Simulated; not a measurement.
Crystal: Al2O3.

```
CELL_PARAMETERS angstrom
2.88432 0.00000 0.00000
-1.44216 2.49790 0.00000
0.00000 0.00000 9.33675
ATOMIC_POSITIONS crystal
Al 0.00000 0.00000 0.85001
Al 0.00000 0.00000 0.14999
O 0.33333 0.66667 0.77768
O 0.66667 0.33333 0.00000
O 0.33333 0.66667 0.22232
```

Measurements of this composition are mostly on another form, of space group No. 167.

| Item | Value |
| --- | --- |
| Program | unnamed code |
| Task | single point |
| Functional | PBE |
| Potentials or basis | built-in PAW |
| Cutoff | 420 eV (not typed: the program's choice for these potentials) |
| k mesh | 11 × 11 × 3 |
| Occupations | fermi-dirac, width 0.05 eV |
| Spin | no spin polarisation |

On this cell: pressure 0.1 GPa; largest force 0.042 eV/Å; band gap on the k mesh 4.79 eV, indirect (least direct gap 5.03 eV).

The same run follows on a disturbed copy (atoms moved at random, drawn with an rms of 0.05 Å):

```
CELL_PARAMETERS angstrom
2.88432 0.00000 0.00000
-1.44216 2.49790 0.00000
0.00000 0.00000 9.33675
ATOMIC_POSITIONS crystal
Al 0.99017 0.99557 0.85596
Al 0.00316 0.00950 0.14878
O 0.31498 0.66787 0.78087
O 0.65966 0.33433 0.99809
O 0.34101 0.67740 0.22111
```

Task: What changes?

Result: The energy moves by +9.4 meV/atom; pressure 0.9 GPa; largest force 1.253 eV/Å; band gap on the k mesh 4.61 eV, indirect (least direct gap 4.87 eV).

Forces in eV/Å, atoms in the order of the input:
```
Al  -0.529  0.213 -1.115
Al   0.206  0.082  0.320
O    0.577 -0.239  0.195
O   -0.024  0.036  0.653
O   -0.230 -0.092 -0.052
```

Stress tensor (GPa, compression positive):
```
-0.09 -0.56 -1.57
-0.56 -0.54  0.30
-1.56  0.30  3.36
```

Caveats: odd divisions of the mesh miss points on the zone boundary, where band edges often lie, so the gap on the mesh can be too wide.

A k mesh can miss the band edges.

Of two timed runs behind this (PBE single point; inputs of 5 atoms), the shorter took 5 s of wall time and the longer 17 s, on 2 threads of Intel Xeon at 2.5 GHz (Skylake/Cascade Lake). Launch command: `dft run input.yaml --threads 2 --pin off --max-ram 5120MiB --backend cpu --events-out ev --progress --plain --runs-dir out`. The hosts were shared, so the times are rough. The program was a development build.
